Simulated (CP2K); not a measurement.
# ScB2 under changes of volume

One of the cells (10.083 Å³/atom); the others are scaled copies at fixed shape and fractional positions:

```
Sc B
1.0
     3.15000    0.00000    0.00000
    -1.57500    2.72798    0.00000
     0.00000    0.00000    3.52000
Sc B
1 2
Direct
  0.00000 0.00000 0.00000
  0.66667 0.33333 0.50000
  0.33333 0.66667 0.50000
```

* Program: CP2K 2026.2
* Functional: PBE
* Potentials or basis: POTENTIAL_UZH Sc GTH-PBE-q11, B GTH-PBE-q3; TZVP-MOLOPT-PBE-GTH basis
* Density cutoff: 6123 eV
* k mesh: 10 × 10 × 8
* Occupations: fermi-dirac, width 0.05 eV
* Spin: no spin polarisation

| volume (Å³/atom) | energy over the lowest point (meV/atom) | pressure (GPa) |
| --- | --- | --- |
| 9.478 | 18.28 | 11.6 |
| 9.679 | 6.67 | 6.9 |
| 9.881 | ? | ? |
| 10.083 | 0.00 | -1.3 |
| 10.284 | 3.98 | -4.9 |
| 10.486 | 12.24 | -8.1 |
| 10.688 | 24.38 | -11.1 |

What does the run at 9.881 Å³/atom give?

Energy over the lowest point 0.78 meV/atom; pressure 2.6 GPa.

Worked out: A Birch-Murnaghan fit of order 3 (a polynomial in V^(-2/3)) to the other rows has its minimum at 10.01 Å³/atom with B0 = V·E''(V) = 192 GPa and B' = 3.9 at fixed shape and positions, which overstates the stiffness. It gives 0.73 meV/atom at 9.881 Å³/atom, against the run's 0.78, and -dE/dV = 2.6 GPa, against 2.6.

Energies are extrapolated to zero smearing.

Caveats: the basis of atomic orbitals isn't converged, which shifts pressures, moduli and gaps.

Timing: 7 timed runs behind this (PBE single point; inputs of 3 atoms) took 2.3 to 3.2 min of wall time each (median 2.5 min), on one thread of Intel Xeon Platinum 8488C (Sapphire Rapids). Launch command: `OMP_NUM_THREADS=1 cp2k.psmp -i scb2_eos.inp -o scb2_eos.out`. The hosts were shared with other jobs.
